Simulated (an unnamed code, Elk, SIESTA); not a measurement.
PdRh: 3 runs at one level of theory

```
Pd Rh
1.0
     1.37921    0.79629    4.49525
    -1.37921    0.79629    4.49525
     0.00000   -1.59258    4.49525
Pd Rh
1 1
Direct
  0.00684 0.99841 0.98994
  0.51873 0.48801 0.49523
```

The cell comes from a database or a generator and needn't be the stable form of this composition.

Atoms were shifted at random by some hundredths of an Å from the given cell, which wasn't relaxed again for these runs.

Alike in all runs: task single point; functional PBEsol; k mesh 11 × 11 × 11; occupations fermi-dirac, width 0.05 eV; no spin polarisation; no spin-orbit coupling. Pressure is positive in compression and, in plane waves, holds the error of the finite cutoff.

| program and potentials | plane-wave cutoff (eV) | notes | pressure (GPa) | largest force (eV/Å) |
| --- | --- | --- | --- | --- |
| unnamed code, all-electron LAPW, scalar-relativistic | - | - | -11.60 | 0.280 |
| Elk, all-electron APW+lo | - | - | - | 0.302 |
| SIESTA, files PseudoDojo sr-pbesol-0.4.1-standard, DZP (energy shift 0.003 Ry; two zetas on semicore shells) | - | atomic basis | -9.60 | 0.331 |

Force on atom 1 (Pd), eV/Å:

```json
{"program and potentials": "unnamed code, all-electron LAPW, scalar-relativistic", "x": "0.086", "y": "-0.021", "z": "0.265"}
{"program and potentials": "Elk, all-electron APW+lo", "x": "0.091", "y": "-0.022", "z": "0.287"}
{"program and potentials": "SIESTA, files PseudoDojo sr-pbesol-0.4.1-standard, DZP (energy shift 0.003 Ry; two zetas on semicore shells)", "x": "0.088", "y": "-0.021", "z": "0.319"}
```

The pressure spans -11.60 (unnamed code, all-electron LAPW, scalar-relativistic) to -9.60 GPa (SIESTA, files PseudoDojo sr-pbesol-0.4.1-standard, DZP (energy shift 0.003 Ry; two zetas on semicore shells)), with all-electron results at -11.60. The cell lies far from this level's equilibrium. Rows in atomic bases carry the error of their basis and grid, which can be large.

The functional is the same throughout but for its coding, so the spread measures potentials, basis and numerics; runs on potential files found faulty are left out.

Wall time of the runs with 2 atoms in the input: PBEsol single point in the unnamed code, 6.1 min on one thread of AMD EPYC 7R43 (Zen 3). Each time covers all that its run computed. The hosts were shared, so the times are rough. The unnamed code was a development build.
